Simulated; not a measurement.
A crystal relaxed with r2SCAN has space group P4_2/mnm (No. 136) and a = 6.810 Å, c = 4.359 Å.

```tsv
atom	site	x	y	z
Xx	2a	0.0000	0.0000	0.0000
Br	4f	0.8019	0.1981	0.5000
```

The r2SCAN gap is direct at Γ: 5.00 eV. With HSE06 the gap is 5.75 eV and direct, at Γ. Meshes: r2SCAN 4×4×6, HSE06 2×2×4. r2SCAN's ε∞ is 2.9 along x and y, 3.0 along z.

Q: Which element is Xx?
A. Sr
B. Ca
C. Ba
D. Mg

A: B. Xx is Ca: a 6-atom cell of CaBr2 (P4_2/mnm) from a materials database. Around Ca lie 6 Br at 2.90–2.91 Å; around Br lie 3 Ca at 2.90–2.91 Å.

The values are computed, spin-unpolarised, and not measurements.

The runs are scalar-relativistic, without spin-orbit coupling.

The meshes of the hybrids are coarse, so their gaps aren't converged to the digits shown.

Timing: 8 timed runs behind this (inputs of 6 atoms) took 2.9 to 99 s of wall time each (median 16 s), on 4 threads of Arm Neoverse V2. The hosts were shared, so the times are rough. The program was a development build.
